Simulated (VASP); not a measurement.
# KRuN under changes of volume

One of the cells (17.812 Å³/atom); the others are scaled copies at fixed shape and fractional positions:

```
Ru K N
1.0
     2.85992   -1.65643    0.00000
     2.85992    1.65643    0.00000
    -1.90405    0.00000    5.64000
Ru K N
1 1 1
Cartesian
  1.3805 0.0000 3.0766
  5.1937 0.0000 0.3338
  3.2915 0.0000 2.6414
```

The cell comes from a database or a generator and needn't be the stable form of this composition.

| Property | Result |
| --- | --- |
| Program | VASP 6.6.1 |
| Functional | PBE |
| Potentials or basis | VASP PAW PBE potentials, release 64 (Ru_pv, K_sv, N) |
| Cutoff | 520 eV |
| k mesh | 9 × 9 × 5 |
| Occupations | fermi-dirac, width 0.05 eV |
| Spin | no spin polarisation |

| volume (Å³/atom) | energy over the lowest point (meV/atom) | pressure (GPa) | gap on the mesh (eV) | largest force (eV/Å) |
| --- | --- | --- | --- | --- |
| 16.415 | 17.41 | 6.7 | 0.66 | 0.360 |
| 16.764 | ? | ? | ? | ? |
| 17.114 | 0.00 | 1.3 | 0.61 | 0.037 |
| 17.812 | 3.56 | -3.0 | 0.57 | 0.296 |
| 18.161 | 11.85 | -4.8 | 0.54 | 0.428 |
| 18.511 | 23.86 | -6.4 | 0.52 | 0.550 |

Q: What does the run at 16.764 Å³/atom give?

A: Energy over the lowest point 5.79 meV/atom; pressure 3.9 GPa; gap on the mesh 0.63 eV; largest force 0.176 eV/Å.

Worked out: A Birch-Murnaghan fit of order 3 (a polynomial in V^(-2/3)) to the other rows has its minimum at 17.33 Å³/atom with B0 = V·E''(V) = 111 GPa and B' = 4.6 at fixed shape and positions, which overstates the stiffness. It gives 5.78 meV/atom at 16.764 Å³/atom, against the run's 5.79, and -dE/dV = 3.9 GPa, against 3.9. A straight line through the other rows of the gap, of slope -1.16 eV per unit of ln V, gives 0.64 eV, against the run's 0.63.

Energies are extrapolated to zero smearing.

Caveats: an odd mesh through Γ misses points on the zone boundary, where band edges often lie. Spin-orbit coupling on Ru is left out.

Timing: 6 timed runs behind this (PBE equation of state; inputs of 3 atoms) needed 2.1 to 3.2 min of wall time each (median 2.7 min), on one MPI rank of AMD EPYC 7R43 (Zen 3). Launch command: `mpirun -np 1 vasp_std > vasp.out`. The hosts were shared, so the times are rough.
